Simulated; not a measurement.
Runs of the program on As. The structure is trigonal, space group R-3m (No. 166). Conventional cell: a = 3.762 Å, b = 3.762 Å, c = 10.542 Å, α = 90.00°, β = 90.00°, γ = 120.00°. As (site symmetry 3m) is surrounded by 3 As at 2.51 Å.

| task | level | cell | points for each segment of the path | gap on the mesh (eV) | pressure (GPa) | relaxed volume (Å³/atom) | largest force (eV/Å) |
| --- | --- | --- | --- | --- | --- | --- | --- |
| band structure | revPBE | as given | 14 | none | 5.0 | - | (c) |
| relaxation of cell and atoms | revPBE+D3(BJ) | relaxed | - | none | 0.0 | 20.13 | - |
| band structure | RPBE | as given | 14 | none | 5.5 | - | 0.46 |
| relaxation of cell and atoms | RPBE | relaxed | - | (b) | 0.0 | 39.81 | - |
| band structure | BLYP | as given | 14 | none | (a) | - | 0.43 |

Alike in all rows: potentials or basis built-in PAW; no spin polarisation; k mesh 9 × 9 × 9; cutoff (eV) 420; smearing fermi-dirac 0.05 eV.

Task: Estimate the missing entries.

Result: (a) 9.0; (b) 1.66; (c) 0.45.

Caveats: the PAW data sets come from PBE, with cores solved anew for the run's functional, which leaves a small shift of forces and pressure; the plane-wave basis is chosen anew once the cell has moved, so the energies of steps on either side of that aren't comparable (some runs); pairwise dispersion overbinds metals, which lowers pressure and volume (some runs); the volume moved by over 15 % (some runs); odd divisions of the mesh miss points on the zone boundary, where band edges often lie, so the gap on the mesh can be too wide (some runs); the volume moved by +85 % from the deposited cell, more than functionals usually miss (some runs).

A k mesh can miss the band edges, and the runs leave out spin-orbit coupling on As.

A gap of «none» marks a metal or a gap under the smearing width.

Runs at the PBE level aren't shown here.

Wall-clock times with 2 atoms in the input: RPBE band structure, 2.9 s; revPBE band structure, 3 s; BLYP band structure, 3.1 s; revPBE+D3(BJ) cell relaxation, 11 s; RPBE cell relaxation, 89 s. They ran on 2 threads of Arm Neoverse V2. Launch command: `dft run input.yaml --threads 2 --pin off --max-ram 5632MiB --backend cpu --events-out ev --progress --plain --runs-dir out`. This isn't a like-for-like benchmark. The hosts were shared with other jobs. The program was a development build.
